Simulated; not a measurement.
## CuS, one cell by several methods

```xyz
4
Lattice="3.3432 0.0000 0.0000 -1.6716 2.8953 0.0000 0.0000 0.0000 6.1798" Properties=species:S:1:pos:R:3 pbc="T T T"
Cu    1.6716    0.9651    1.5450
Cu    0.0000    1.9302    4.6349
S     0.0000    0.0000    3.0899
S     0.0000    0.0000    0.0000
```

Atom numbers follow the list: Cu1, Cu2, S3, S4.

Structure from Materials Project entry mp-558139 (possibly hypothetical), not relaxed further.

All numbers are computed: DFT, r2SCAN, PAW with the program's default frozen-core files, scalar-relativistic; DFT, r2SCAN, all-electron PAW with datasets made for the crystal, scalar-relativistic; DFT, r2SCAN, all-electron LAPW, scalar-relativistic.

For PAW: a Γ-centred 13×13×6 k mesh, Fermi–Dirac smearing of 0.03 eV, cutoff 500 eV, no spin polarisation; the PAW files were made with PBE, and the program remakes their frozen cores for this functional. The crystal-made all-electron datasets (AE datasets) take a cutoff of 280 eV at this cell. LAPW targets a basis error of 1 meV/atom. The runs share mesh, smearing and spin set-up. Plane-wave (PAW) pressures include the program's estimate of the Pulay term.

Stress and pressure are positive in compression.

In a metal, gradients converge slowly with the k mesh: the values move by tens of per cent from one mesh to another, at times in sign, so only the comparison on one mesh counts.

Levels count from the Fermi level.

```
                             quantity     PAW  AE datasets    LAPW
                       pressure (GPa)   -1.29        -1.35   -1.35
                      stress xx (GPa)   -1.31        -1.36   -1.37
                      stress zz (GPa)   -1.25        -1.32   -1.32
       highest filled level at K (eV)  -1.267       -1.265  -1.265
         lowest empty level at K (eV)   1.339        1.339   1.339
       highest filled level at H (eV)  -0.574       -0.574  -0.574
         lowest empty level at H (eV)   4.971        4.973   4.972
       highest filled level at L (eV)  -0.531       -0.530  -0.530
         lowest empty level at L (eV)   3.513        3.516   3.516
field gradient Vzz at Cu1 (10²¹ V/m²)    0.99         1.04       –
 field gradient Vzz at S3 (10²¹ V/m²)    2.25         2.28       –
```

PAW's pressure differs from the LAPW value by +0.06 GPa. Datasets made for the crystal and LAPW share parts of one code, so their agreement isn't an independent check.

Run times: 3 timed runs behind this (inputs of 4 atoms) needed 52 s to 1.7 min of wall time each, on one thread of Arm Neoverse V1. Launch command: `dft run input.yaml --threads 1 --pin off --max-ram 4096MiB --backend cpu --events-out ev --progress --plain --runs-dir out`. The hosts were shared, so the times are rough. The program was a development build.
